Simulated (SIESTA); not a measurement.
Runs of SIESTA 5.4.2 on BiBrO. Symmetry: P4/nmm, No. 129, tetragonal system. Conventional cell: a = 3.916 Å, b = 3.916 Å, c = 8.077 Å, α = 90.00°, β = 90.00°, γ = 90.00°. Around Bi (site symmetry 4mm) lie 4 O at 2.32 Å. Br (site symmetry 4mm) has 4 Bi at 3.18 Å and 4 O at 3.42 Å as nearest neighbours. O (site symmetry -4m2) is surrounded by 4 Bi at 2.32 Å. 

```csv
task,level,potentials or basis,k mesh,gap on the mesh (eV),pressure (GPa),V0 of scaled cells (Å³/atom),B0 (GPa),largest force (eV/Å)
band structure,PBEsol,"PseudoDojo 0.4 standard (PBEsol files), DZP (energy shift 0.003 Ry; two zetas on semicore shells)",7 × 7 × 4,2.01,2.5,-,-,0.69
equation of state,PBEsol,"PseudoDojo 0.4 standard (PBEsol files), DZP (energy shift 0.003 Ry; two zetas on semicore shells)",7 × 7 × 4,-,-,21.19,(c),-
band structure,BLYP,"PseudoDojo 0.4 standard (PBE files), DZP (energy shift 0.003 Ry; two zetas on semicore shells)",7 × 7 × 4,2.14,10.9,-,-,1.20
equation of state,LDA,"PseudoDojo 0.4 standard (LDA files), DZP (energy shift 0.003 Ry; two zetas on semicore shells)",5 × 5 × 3,-,-,20.61,(b),-
band structure,LDA,"PseudoDojo 0.4 standard (LDA files), DZP (energy shift 0.003 Ry; two zetas on semicore shells)",7 × 7 × 4,1.99,-0.2,-,-,(a)
```

Alike in all rows: no spin polarisation; cell as given; smearing fermi-dirac 0.05 eV; grid cutoff 800 Ry; energy shift 0.003 Ry.

**Question.** Estimate the missing entries.

**Answer.** (a) 0.45; (b) 97; (c) 90.

Caveats: the basis of atomic orbitals isn't converged, which shifts pressures, moduli and gaps; spin-orbit coupling is left out, which as a rule narrows the gap of such compounds by several tenths of an eV (some runs); the cell was scaled at fixed shape and fractional positions, which overstates the stiffness of a crystal with free parameters, most of all of layers and chains (some runs); spin-orbit coupling is left out, which moves the levels of the heavy elements (some runs); the potentials were made for another functional, which shifts forces and pressure (some runs).

A k mesh can miss the band edges, and the runs leave out spin-orbit coupling on Bi, Br.

Not every run made on this cell is shown here.

Wall time of the runs with 6 atoms in the input: LDA band structure, 4.5 min; BLYP band structure, 4.5 min; PBEsol band structure, 4.9 min; PBEsol equation of state, 14 min; LDA equation of state, 29 min. They ran on one thread of Arm Neoverse V1 or Intel Xeon at 2.5 GHz (Skylake/Cascade Lake). Each time covers all that its run computed. The hosts were shared with other jobs, which can slow a run.
